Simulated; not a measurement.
## Li2CuO2 (Immm), stationary points along a deformation path

Level of theory: DFT PBE+U, scalar-relativistic, plane waves, PAW. Settings: plane waves to 420 eV, k-mesh 14×14×14 (Γ-centred), Gaussian smearing 0.05 eV. U_eff on d shells: Cu 4 eV. Collinear spins, started from moments 0.0, 0.0, 0.7, 0.2, 0.2 μB in atom order; the magnetic state may not be the lowest. Energies are free energies at this smearing, counted from the undisturbed cell; pressure is positive in compression.

Reference structure (relaxed at this level; it needn't be the usual structure):

```
CELL_PARAMETERS angstrom
-1.45193 1.85325 4.68587
1.45193 -1.85325 4.68587
1.45193 1.85325 -4.68587
ATOMIC_POSITIONS crystal
Li 0.78916 0.28916 0.50000
Li 0.21084 0.71084 0.50000
Cu 0.50000 0.00000 0.50000
O 0.35561 0.35561 0.00000
O 0.64439 0.64439 0.00000
```

At fixed volume and fractional coordinates, lengths along (0.000, 0.000, 1.000) are scaled against those across it; ρ is that ratio over its starting value. V = 10.087 Å³/atom. Δσ is the stress along the axis less the mean stress across it (compression positive).

```csv
ρ,ΔE (meV/atom),Δσ (GPa),space group
0.850,75.7,22.55,Immm
0.920,19.7,11.32,Immm
1.000,0.0,-0.03,Immm
1.100,25.7,-12.83,Immm
1.200,94.1,-24.64,Immm
```

Question: How does the stress give the slope of the energy, and where is the energy stationary?

Answer: Along the path d ln(length) is 2/3 d ln ρ on the axis and −1/3 d ln ρ across it, so dE/d ln ρ = −(2/3) V Δσ: the energy falls with ρ where Δσ is positive. Δσ vanishes or changes sign at ρ = 1.000 (Immm), a minimum at 0.0 meV/atom. Pairs of stationary points between two samples would go unseen, and could change a minimum read from distant neighbours into a maximum.

Question: Integrate that slope from ρ = 1 to 1.200 by the trapezoid rule.

Answer: With V/N in Å³ and 1 eV/Å³ = 160.2 GPa the slopes at ρ = 1.000, 1.100, 1.200 are 1, 539, 1034 meV/atom per unit of ln ρ. The steps add 25.7 + 68.4 = 94.2 meV/atom, against 94.1 from the energies; the trapezoid rule misses the curvature of the slope within each step.

Forces appear on the atoms along this scan, and letting them relax would lower the energy and soften the response.

Run times: 5 of the runs behind this (PBE+U single point; inputs of 5 atoms) took 2 to 3 min of wall time each (median 2.6 min), on one thread (processor not recorded). The program was a development build.
